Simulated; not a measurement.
**Zn2SeS: S vacancy**

The calculation used an electronic-structure code, DFT PBE, scalar-relativistic, plane waves, PAW. Settings: 420 eV cutoff, 3×3×3 k-mesh, Gaussian smearing of 0.01 eV, collinear spin in charge +1 alone.

Host crystal, relaxed:

```xyz
4
Lattice="3.9503 0.0000 0.0000 0.0000 3.9503 0.0000 0.0000 0.0000 5.5867" Properties=species:S:1:pos:R:3 pbc="T T T"
Zn    1.9751    0.0000    4.2630
Zn    0.0000    1.9751    1.3237
Se    0.0000    0.0000    2.7933
S     1.9751    1.9751    0.0000
```

Supercell of 16 atoms, rows in host cell vectors: 0 -2 0; 2 0 0; -1 1 1. Atoms relax at the host's cell, keeping the symmetry that the supercell leaves at the site. The cell is small, so energies carry finite-size errors of tenths of an eV. The host's Kohn–Sham gap is 1.48 eV. Atoms are taken from and returned to the elements' standard states. Charged cells are corrected for image charges with the computed static dielectric tensor (mean 10.1) and aligned with the host's potential at far atoms (alignment terms reach 1.54 eV; the program doubts the alignment in some charges, where it is up to 1.54 eV). No band-filling term is added, and the Fermi level counts from the host's valence band top.

Starting moments were lost in some runs.

Defect: S vacancy at (0.500, 0.500, 0.000) of the host cell.

Q: What is the formation energy of the neutral defect?

A: 3.76 eV.

Q: Does the neutral defect carry a moment, and how do its surroundings relax?

A: The neutral run had no spin polarisation, so a moment wasn't tested. The nearest neighbours before are 4 Zn at 2.38 Å; after relaxation the atoms near the site are 4 Zn at 2.28 Å; the largest move is 0.10 Å.

Q: Charges +2, +1, 0 were computed. Which is stable where in the gap?

A: Among the charges computed the stable one is +2 at the valence band top, changing to +1 at 0.73 eV, changing to 0 at 1.11 eV. In charge +1 the cell has partly filled bands: a level of the defect may be part filled, the carrier may sit in the host's bands, or levels may cross between the k points, so transitions that involve it are doubtful. Without the alignment that the program doubts, the level (+2/+1) would lie at -0.08 eV, outside the gap, so these runs don't decide whether the defect changes charge there. Levels between neighbouring charges: (+2/+1) 0.73 eV, (+1/0) 1.11 eV.

Cost: 4 runs of about 11 core-minutes in all, on Arm Neoverse V2 (shared hosts).